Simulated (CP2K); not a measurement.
Cu2O (Cuprite): equation of state with LDA

**The experiment to reproduce.**

From “Phonons, Nature of Bonding and Their Relation to Anomalous Thermal Expansion Behavior of M2O (M=Au, Ag, Cu)”, 2013, arxiv:1311.4701, for a bulk crystal of Cu2O: bulk modulus 112 GPa.

Cu2O (Cuprite):

```
Cu O
1.0
     4.26000    0.00000    0.00000
     0.00000    4.26000    0.00000
     0.00000    0.00000    4.26000
Cu O
4 2
Direct
  0.75000 0.25000 0.75000
  0.75000 0.75000 0.25000
  0.25000 0.75000 0.75000
  0.25000 0.25000 0.25000
  0.50000 0.50000 0.50000
  0.00000 0.00000 0.00000
```

| Property | Result |
| --- | --- |
| Program | CP2K 2026.2 |
| Task | equation of state |
| Functional | LDA |
| Potentials or basis | GTH_POTENTIALS Cu GTH-PADE-q11, O GTH-PADE-q6; TZVP-MOLOPT-PBE-GTH basis |
| Density cutoff | 8163 eV |
| k mesh | 6 × 6 × 6 |
| Occupations | fermi-dirac, width 0.05 eV |
| Spin | no spin polarisation |
| SCF solver | diagonalisation with k points |
| Quickstep method | GPW |
| EPS_DEFAULT | 1.0E-9 |
| EPS_SCF | 1.0E-6 |
| MAX_SCF | 100 |
| SCF_GUESS | ATOMIC |
| k points reduced by the point group | yes |
| Mesh centred on Gamma | yes |
| CHOLESKY | OFF |
| EPS_EIGVAL | 1.0E-7 |
| MIXING METHOD | BROYDEN_MIXING |
| MIXING ALPHA | 0.4 |
| NBUFFER | 8 |
| NGRIDS | 4 |
| Basis sets | Cu TZVP-MOLOPT-PBE-GTH-q11, O TZVP-MOLOPT-PBE-GTH-q6 |
| Potentials | Cu GTH-PADE-q11 of GTH_POTENTIALS, O GTH-PADE-q6 of GTH_POTENTIALS |
| ADDED_MOS | [30] |
| REL_CUTOFF (Ry) | 60 Ry |
| MIXING BETA (1/bohr) | 1.5 1/bohr |
| CUTOFF of the grids | 600 Ry |

```
Equilibrium volume                      : 12.32 Å³/atom
Bulk modulus                            : 145 GPa
Pressure derivative of the bulk modulus : 4.7
```

Energy against volume, from the lowest point:
| volume (Å³/atom) | energy (meV/atom) |
| --- | --- |
| 12.112 | 1.61 |
| 12.369 | 0.00 |
| 12.627 | 3.14 |
| 12.885 | 10.52 |
| 13.142 | 21.64 |
| 13.400 | 36.10 |
| 13.658 | 53.49 |

All runs of the series together: 12 min on 2 threads of AMD EPYC 7R13 Processor (Zen 3), on a shared host.

Against the measured bulk modulus of Cu2O, 112 GPa (quoted in “Phonons, Nature of Bonding and Their Relation to Anomalous Thermal Expansion Behavior of M2O (M=Au, Ag, Cu)”, 2013, arxiv:1311.4701), the calculated 145 GPa is off by +29.1 %. The fit is for a static lattice scaled at fixed shape and fixed fractional positions.

Caveat: the basis of atomic orbitals isn't converged, which shifts pressures, moduli and gaps; the run has no spin polarisation. LDA usually gives volumes a few per cent too small.
